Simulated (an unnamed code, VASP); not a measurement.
## Al3Cu: VASP beside the unnamed code

Contents of INCAR:

```
SYSTEM = Al3Cu
ALGO     = Normal         ! electronic algorithm
EDIFF    = 1E-6           ! SCF threshold, eV
ENCUT    = 520            ! plane-wave cutoff, eV
GGA      = PS             ! functional
ISIF     = 2              ! what is computed and relaxed
ISMEAR   = -1             ! smearing method
LASPH    = .TRUE.         ! aspherical terms in the spheres
LCHARG   = .FALSE.        ! write CHGCAR
LREAL    = .FALSE.        ! projectors in reciprocal space
LWAVE    = .FALSE.        ! write WAVECAR
NBANDS   = 18             ! bands
NELM     = 100            ! most SCF steps
PREC     = Accurate       ! precision mode
SIGMA    = 0.05           ! smearing width, eV
```

Contents of KPOINTS:

```
k-points
0
G
  10 10 4
  0 0 0
```

The input POSCAR:

```
Al3Cu
1.0
    2.7216873630      0.0000000000      0.0000000000
    0.0000000000      2.7216873630      0.0000000000
    0.0000000000      0.0000000000      7.3600256096
Cu Al
1 3
Direct
    0.0000000000      0.0000000000      0.0000000000
    0.5000000000      0.5000000000      0.7738844900
    0.5000000000      0.5000000000      0.2261155100
    0.0000000000      0.0000000000      0.5000000000
```

The input input.yaml:

```yaml
crystal:
  lattice:
    - [2.721687363, 0.0, 0.0]
    - [0.0, 2.721687363, 0.0]
    - [0.0, 0.0, 7.3600256096]
  atoms:
    - { symbol: Cu, position: [0.0, 0.0, 0.0] }
    - { symbol: Al, position: [0.5, 0.5, 0.77388449] }
    - { symbol: Al, position: [0.5, 0.5, 0.22611551] }
    - { symbol: Al, position: [0.0, 0.0, 0.5] }
kpoints:
  mp_grid: { grid: [10, 10, 4] }
scf:
  occupations: { method: fermi_dirac, width: 0.05 }
hamiltonian:
  xc: pbesol
  pseudopotentials: { kind: all_electron, lapw: { basis_error: 0.001 } }
output:
  forces: true
  stress: true
  eigenvalues: true
```

Change from the starting cell: volume scaled by 0.94.

Alike in both runs: task single point; functional PBEsol; k mesh 10 × 10 × 4; occupations fermi-dirac, width 0.05 eV; no spin polarisation.

|  | VASP | unnamed code |
| --- | --- | --- |
| version | VASP 6.6.1 | unnamed code |
| potentials or method | VASP PAW PBE potentials, release 64 (Cu, Al) | all-electron LAPW, scalar-relativistic |
| plane-wave cutoff (eV) | 520 | see its input |

```tsv
	VASP	unnamed code	unnamed code less VASP
gap on the k mesh at the Fermi level (eV)	none	none	-
pressure (GPa)	9.2	8.6	-0.54
largest component of the traceless stress (GPa)	0.98	1.02	+0.039
rms of the force components (eV/Å)	0.038	0.046	+0.0076
```

Atom by atom the forces differ by 0.008 eV/Å (rms over components). A gap of «none» marks a metal or a gap that the smearing closes. The unnamed code ran all-electron here, so the differences hold the error of VASP's frozen core and of both bases.

Caveats: the PAW data sets were made with another functional, which shifts forces and pressure a little (VASP).

Run times:

|  | VASP | unnamed code |
| --- | --- | --- |
| wall time | not given | 18 s |
| run on | 1 core | 2 threads |
| processor | Intel Xeon 6975P-C (Granite Rapids) | Arm Neoverse V1 |
| launch command | `mpirun -np 1 vasp_std > vasp.out` | `dft run input.yaml --threads 2 --pin off --max-ram 8192MiB --backend cpu --events-out ev --progress --plain --runs-dir out` |

Each time is that of a single run on a host shared with other jobs, which can slow it. A time includes anything else that the run computed. The unnamed code was a development build.
